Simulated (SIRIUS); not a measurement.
# NbB2 in SIRIUS: convergence with k mesh

Input of the first run (k mesh 2 × 2 × 2); the others differ in this setting and in those tied to it:

File sirius.json:

```json
{
  "control": {
    "processing_unit": "cpu",
    "std_evp_solver_name": "lapack",
    "gen_evp_solver_name": "lapack",
    "verbosity": 2,
    "print_forces": true,
    "ortho_rf": true,
    "use_second_variation": true,
    "rmt_max": 3.0,
    "num_bands_to_print": 22,
    "save_wf": true
  },
  "parameters": {
    "electronic_structure_method": "full_potential_lapwlo",
    "xc_functionals": ["XC_GGA_X_PBE", "XC_GGA_C_PBE"],
    "core_relativity": "dirac",
    "valence_relativity": "iora",
    "num_fv_states": 22,
    "smearing": "fermi_dirac",
    "smearing_width": 0.0018374661,
    "pw_cutoff": 20,
    "gk_cutoff": 3.94,
    "lmax_apw": 11,
    "lmax_rho": 8,
    "lmax_pot": 8,
    "num_mag_dims": 0,
    "auto_rmt": 0,
    "ngridk": [2, 2, 2],
    "shiftk": [0, 0, 0],
    "num_dft_iter": 80,
    "energy_tol": 1e-07,
    "density_tol": 1e-05,
    "use_symmetry": true
  },
  "settings": {"tol_ne": 1e-10},
  "iterative_solver": {"type": "exact"},
  "mixer": {"type": "anderson", "beta": 0.5, "max_history": 8},
  "unit_cell": {
    "lattice_vectors": [[5.8316948206, 0.0, 0.0], [-2.9158474103, 5.0503958618, 0.0], [0.0, 0.0, 6.247434568]],
    "atom_types": ["B", "Nb"],
    "atom_files": {"B": "B.json", "Nb": "Nb.json"},
    "atoms": {"B": [[0.6666666667, 0.3333333333, 0.5], [0.3333333333, 0.6666666667, 0.5]], "Nb": [[0.0, 0.0, 0.0]]}
  }
}
```

File B.json:

```json
{
  "name": "boron",
  "symbol": "B",
  "number": 5,
  "mass": 10.811,
  "rmin": 1e-06,
  "rmt": 1.65,
  "nrmt": 800,
  "rinf": 17.81,
  "core": "",
  "valence": [
    {"basis": [{"enu": 0.38, "dme": 0, "n": 0, "auto": 0}, {"enu": 0.38, "dme": 1, "n": 0, "auto": 0}]},
    {"l": 0, "n": 1, "basis": [{"enu": 0.4259, "dme": 0, "n": 0, "auto": 0}]},
    {"l": 1, "n": 2, "basis": [{"enu": 0.48, "dme": 0, "n": 0, "auto": 0}]},
    {"l": 2, "n": 3, "basis": [{"enu": 0.48, "dme": 0, "n": 0, "auto": 0}]},
    {"l": 3, "n": 4, "basis": [{"enu": 0.48, "dme": 0, "n": 0, "auto": 0}]}
  ],
  "lo": [
    {
      "l": 0,
      "basis": [{"enu": 0.4259, "dme": 0, "n": 0, "auto": 0}, {"enu": 0.4259, "dme": 1, "n": 0, "auto": 0}]
    },
    {
      "l": 0,
      "basis": [{"enu": 0.4259, "dme": 1, "n": 0, "auto": 0}, {"enu": 0.4259, "dme": 2, "n": 0, "auto": 0}]
    },
    {
      "l": 0,
      "basis": [{"enu": -5.9464, "dme": 0, "n": 1, "auto": 1}, {"enu": -5.9464, "dme": 1, "n": 1, "auto": 1}]
    },
    {
      "l": 0,
      "basis": [{"enu": 0.4259, "dme": 0, "n": 0, "auto": 0}, {"enu": 4.8336, "dme": 0, "n": 0, "auto": 0}]
    },
    {"l": 1, "basis": [{"enu": 0.48, "dme": 0, "n": 0, "auto": 0}, {"enu": 0.48, "dme": 1, "n": 0, "auto": 0}]},
    {"l": 1, "basis": [{"enu": 0.48, "dme": 1, "n": 0, "auto": 0}, {"enu": 0.48, "dme": 2, "n": 0, "auto": 0}]},
    {"l": 1, "basis": [{"enu": 0.48, "dme": 0, "n": 0, "auto": 0}, {"enu": 5.5489, "dme": 0, "n": 0, "auto": 0}]},
    {"l": 2, "basis": [{"enu": 0.48, "dme": 0, "n": 0, "auto": 0}, {"enu": 0.48, "dme": 1, "n": 0, "auto": 0}]},
    {"l": 2, "basis": [{"enu": 0.48, "dme": 1, "n": 0, "auto": 0}, {"enu": 0.48, "dme": 2, "n": 0, "auto": 0}]},
    {"l": 2, "basis": [{"enu": 0.48, "dme": 0, "n": 0, "auto": 0}, {"enu": 6.21, "dme": 0, "n": 0, "auto": 0}]},
    {"l": 3, "basis": [{"enu": 0.48, "dme": 0, "n": 0, "auto": 0}, {"enu": 0.48, "dme": 1, "n": 0, "auto": 0}]}
  ],
  "free_atom": [... radial grid and density of the free atom, the start of the SCF ...]
}
```

Contents of Nb.json:

```json
{
  "name": "niobium",
  "symbol": "Nb",
  "number": 41,
  "mass": 92.90638,
  "rmin": 1e-06,
  "rmt": 2.41,
  "nrmt": 800,
  "rinf": 17.91,
  "core": "1s2s2p3s3p3d",
  "valence": [
    {"basis": [{"enu": 0.38, "dme": 0, "n": 0, "auto": 0}, {"enu": 0.38, "dme": 1, "n": 0, "auto": 0}]},
    {"l": 0, "n": 1, "basis": [{"enu": 0.48, "dme": 0, "n": 0, "auto": 0}]},
    {"l": 1, "n": 2, "basis": [{"enu": 0.48, "dme": 0, "n": 0, "auto": 0}]},
    {"l": 2, "n": 3, "basis": [{"enu": 0.48, "dme": 0, "n": 0, "auto": 0}]},
    {"l": 3, "n": 4, "basis": [{"enu": 0.48, "dme": 0, "n": 0, "auto": 0}]}
  ],
  "lo": [
    {"l": 0, "basis": [{"enu": 0.48, "dme": 0, "n": 0, "auto": 0}, {"enu": 0.48, "dme": 1, "n": 0, "auto": 0}]},
    {
      "l": 0,
      "basis": [{"enu": -1.5446, "dme": 0, "n": 4, "auto": 1}, {"enu": -1.5446, "dme": 1, "n": 4, "auto": 1}]
    },
    {
      "l": 0,
      "basis": [{"enu": -1.5446, "dme": 1, "n": 4, "auto": 1}, {"enu": 0.48, "dme": 0, "n": 0, "auto": 0}]
    },
    {"l": 0, "basis": [{"enu": 0.48, "dme": 0, "n": 0, "auto": 0}, {"enu": 3.2348, "dme": 0, "n": 0, "auto": 0}]},
    {"l": 1, "basis": [{"enu": 0.48, "dme": 0, "n": 0, "auto": 0}, {"enu": 0.48, "dme": 1, "n": 0, "auto": 0}]},
    {
      "l": 1,
      "basis": [{"enu": -0.6722, "dme": 0, "n": 4, "auto": 1}, {"enu": -0.6722, "dme": 1, "n": 4, "auto": 1}]
    },
    {
      "l": 1,
      "basis": [{"enu": -0.6722, "dme": 1, "n": 4, "auto": 1}, {"enu": 0.48, "dme": 0, "n": 0, "auto": 0}]
    },
    {"l": 1, "basis": [{"enu": 0.48, "dme": 0, "n": 0, "auto": 0}, {"enu": 3.648, "dme": 0, "n": 0, "auto": 0}]},
    {"l": 2, "basis": [{"enu": 0.48, "dme": 0, "n": 0, "auto": 0}, {"enu": 0.48, "dme": 1, "n": 0, "auto": 0}]},
    {"l": 2, "basis": [{"enu": 0.48, "dme": 1, "n": 0, "auto": 0}, {"enu": 0.48, "dme": 2, "n": 0, "auto": 0}]},
    {"l": 2, "basis": [{"enu": 0.48, "dme": 0, "n": 0, "auto": 0}, {"enu": 3.1659, "dme": 0, "n": 0, "auto": 0}]},
    {"l": 3, "basis": [{"enu": 0.48, "dme": 0, "n": 0, "auto": 0}, {"enu": 0.48, "dme": 1, "n": 0, "auto": 0}]},
    {"l": 3, "basis": [{"enu": 0.48, "dme": 0, "n": 0, "auto": 0}, {"enu": 3.4758, "dme": 0, "n": 0, "auto": 0}]}
  ],
  "free_atom": [... radial grid and density of the free atom, the start of the SCF ...]
}
```

File sirius_start.json:

```json
{
  "control": {
    "processing_unit": "cpu",
    "std_evp_solver_name": "lapack",
    "gen_evp_solver_name": "lapack",
    "verbosity": 1,
    "print_forces": false,
    "ortho_rf": true,
    "use_second_variation": true,
    "rmt_max": 3.0,
    "num_bands_to_print": 22,
    "save_wf": false
  },
  "parameters": {
    "electronic_structure_method": "full_potential_lapwlo",
    "xc_functionals": ["XC_LDA_X", "XC_LDA_C_PW"],
    "core_relativity": "dirac",
    "valence_relativity": "iora",
    "num_fv_states": 22,
    "smearing": "fermi_dirac",
    "smearing_width": 0.0055123983,
    "pw_cutoff": 20,
    "gk_cutoff": 3.15,
    "lmax_apw": 11,
    "lmax_rho": 8,
    "lmax_pot": 8,
    "num_mag_dims": 0,
    "auto_rmt": 0,
    "ngridk": [1, 1, 1],
    "shiftk": [0, 0, 0],
    "num_dft_iter": 30,
    "energy_tol": 0.01,
    "density_tol": 0.05,
    "use_symmetry": true
  },
  "settings": {"tol_ne": 1e-10},
  "iterative_solver": {"type": "exact"},
  "mixer": {"type": "anderson", "beta": 0.5, "max_history": 8},
  "unit_cell": {
    "lattice_vectors": [[5.8316948206, 0.0, 0.0], [-2.9158474103, 5.0503958618, 0.0], [0.0, 0.0, 6.247434568]],
    "atom_types": ["B", "Nb"],
    "atom_files": {"B": "B.json", "Nb": "Nb.json"},
    "atoms": {"B": [[0.6666666667, 0.3333333333, 0.5], [0.3333333333, 0.6666666667, 0.5]], "Nb": [[0.0, 0.0, 0.0]]}
  }
}
```

Potentials or basis: all-electron FP-LAPW, apw+lo standard.

The run is started by

```bash
$ OMP_NUM_THREADS=1 sirius.scf --input=sirius_start.json --output=start.json
$ OMP_NUM_THREADS=1 sirius.scf --input=sirius.json --output=output.json --task=1
```

Hardware: 1 thread of Arm Neoverse V1, on a shared host.

| k mesh | energy less the tightest run, at zero smearing (meV/atom) | SCF cycles | CPU time (s) | peak memory (GiB) |
| --- | --- | --- | --- | --- |
| 2 × 2 × 2 | 158.11 | 8 | 36 | 0.38 |
| 3 × 3 × 2 | 128.85 | 8 | 38 | 0.38 |
| 4 × 4 × 3 | 70.07 | 10 | 43 | 0.39 |
| 6 × 6 × 5 | 19.69 | 8 | 52 | 0.43 |
| 8 × 8 × 6 | 9.05 | 8 | 71 | 0.48 |
| 10 × 10 × 8 | 1.34 | 7 | 90 | 0.57 |
| 12 × 12 × 10 | 0.00 | 7 | 130 | 0.7 |

Not settled before the last step: the energy (to 1 meV/atom). Meshes of other sizes hit other points, so gaps and Fermi surfaces needn't settle smoothly. The tightest run that finished is the yardstick and may itself not be fully converged.
